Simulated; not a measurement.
# Li: one input, then a changed one

The cell is the one relaxed in the Materials Project (mp-10173), not relaxed further here; entries there can be hypothetical. The listed cell was then made from it by scaling, straining or moving an atom.

First run: DFT, r2SCAN, all-electron LAPW, scalar-relativistic.

Command: `dft run input.yaml --threads 1 --pin off --max-ram 2048MiB --backend cpu --events-out ev --progress --plain --runs-dir out` The run took about 1.1 s on 1 thread of a shared machine.

```yaml
crystal:
  lattice:
    - [2.9562510947, 0.0, 0.0]
    - [-1.4781255473, 2.560188548, 0.0]
    - [0.0, 0.0, 5.312655088]
  atoms:
    - { symbol: Li, position: [0.3333333333, 0.6666666667, 0.25] }
    - { symbol: Li, position: [0.6666666667, 0.3333333333, 0.75] }
kpoints:
  mp_grid: { grid: [14, 14, 7] }
scf:
  occupations: { method: fermi_dirac, width: 0.05 }
hamiltonian:
  xc: r2scan
  pseudopotentials: { kind: all_electron, lapw: { basis_error: 0.001 } }
output:
  forces: true
  stress: true
  eigenvalues: true
```

Result: converged; pressure 0.61 GPa; no gap on the k mesh; 5 SCF iterations.

The input is then changed:

```diff
@@ -8,5 +8,5 @@
     - { symbol: Li, position: [0.6666666667, 0.3333333333, 0.75] }
 kpoints:
-  mp_grid: { grid: [14, 14, 7] }
+  mp_grid: { grid: [14, 14, 7], shift: [0.5, 0.5, 0.5] }
 scf:
   occupations: { method: fermi_dirac, width: 0.05 }
```

What does the second run give?

It converged; energy at zero smearing -0.8 meV/atom from the first run; pressure 0.61 GPa; no gap on the k mesh; 5 SCF iterations.
